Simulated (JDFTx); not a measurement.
# SnP: equation of state with PBE

SnP:

```
Sn P
1.0
    -1.92034    1.92034    3.03504
     1.92034   -1.92034    3.03504
     1.92034    1.92034   -3.03504
Sn P
1 1
Direct
  0.00061 0.00061 0.00000
  0.57139 0.57139 0.00000
```

The cell comes from a database or a generator and needn't be the stable form of this composition.

- Program: JDFTx 1.7.0 (patched build)
- Task: equation of state
- Functional: PBE
- Potentials or basis: PseudoDojo-SR-PBE-0.5-standard
- Cutoff: 980 eV
- Density cutoff: 3918 eV
- k mesh: 10 × 10 × 10
- Occupations: fermi-dirac, width 0.05 eV
- Spin: no spin polarisation

```
Equilibrium volume                        : 22.90 Å³/atom
Bulk modulus at fixed shape and positions : 69 GPa
Pressure derivative of the bulk modulus   : 4.8
```

Energy against volume, from the lowest point:
```
volume (Å³/atom)  energy (meV/atom)
          21.042              37.90
          21.489              20.92
          21.937               9.31
          22.385               2.51
          22.832               0.00
          23.280               1.31
          23.728               6.03
```

Caveat: the cell was scaled at fixed shape and fractional positions, which overstates the stiffness of a crystal with free parameters, most of all of layers and chains.
